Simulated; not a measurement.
# Ta2CN under changes of volume

One of the cells (11.035 Å³/atom); the others are scaled copies at fixed shape and fractional positions:

```
Ta N C
1.0
     3.14677    0.00000    0.00000
     0.00000    3.14677    0.00000
     0.00000    0.00000    4.45770
Ta N C
2 1 1
Direct
  0.50000 0.50000 0.50000
  0.00000 0.00000 0.00000
  0.50000 0.50000 0.00000
  0.00000 0.00000 0.50000
```

The cell comes from a database or a generator and needn't be the stable form of this composition.

```yaml
Program: an electronic-structure code
Functional: PBEsol
Potentials_or_basis: built-in PAW
Cutoff: "420 eV (not typed: the program's choice for these potentials)"
k_mesh: 8 × 8 × 6
Occupations: fermi-dirac, width 0.05 eV
Spin: no spin polarisation
```

| volume (Å³/atom) | energy over the lowest point (meV/atom) | pressure (GPa) |
| --- | --- | --- |
| 10.373 | 10.28 | 11.6 |
| 10.594 | 0.00 | 3.5 |
| 10.814 | 0.24 | -3.7 |
| 11.035 | 9.91 | -10.2 |
| 11.256 | 28.01 | -16.0 |
| 11.477 | ? | ? |
| 11.697 | 86.14 | -25.8 |

**Question.** What does the run at 11.477 Å³/atom give?

**Answer.** Energy over the lowest point 53.67 meV/atom; pressure -21.2 GPa.

Worked out: A Birch-Murnaghan fit of order 3 (a polynomial in V^(-2/3)) to the other rows has its minimum at 10.70 Å³/atom with B0 = V·E''(V) = 351 GPa and B' = 4.3 at fixed shape and positions, which overstates the stiffness. It gives 53.75 meV/atom at 11.477 Å³/atom, against the run's 53.67, and -dE/dV = -21.2 GPa, against -21.2.

Energies are extrapolated to zero smearing.

Caveats: the PAW data sets come from PBE, with cores solved anew for the run's functional, which leaves a small shift of forces and pressure.

Time and hardware: 7 timed runs behind this (PBEsol single point; inputs of 4 atoms) took 4.8 to 6.2 s of wall time each (median 5.3 s), on one thread of Intel Xeon at 2.3 GHz. Launch command: `dft run input.yaml --threads 1 --pin off --max-ram 3584MiB --backend cpu --events-out ev --progress --plain --runs-dir out`. The hosts were shared, so the times are rough. The program was a development build.
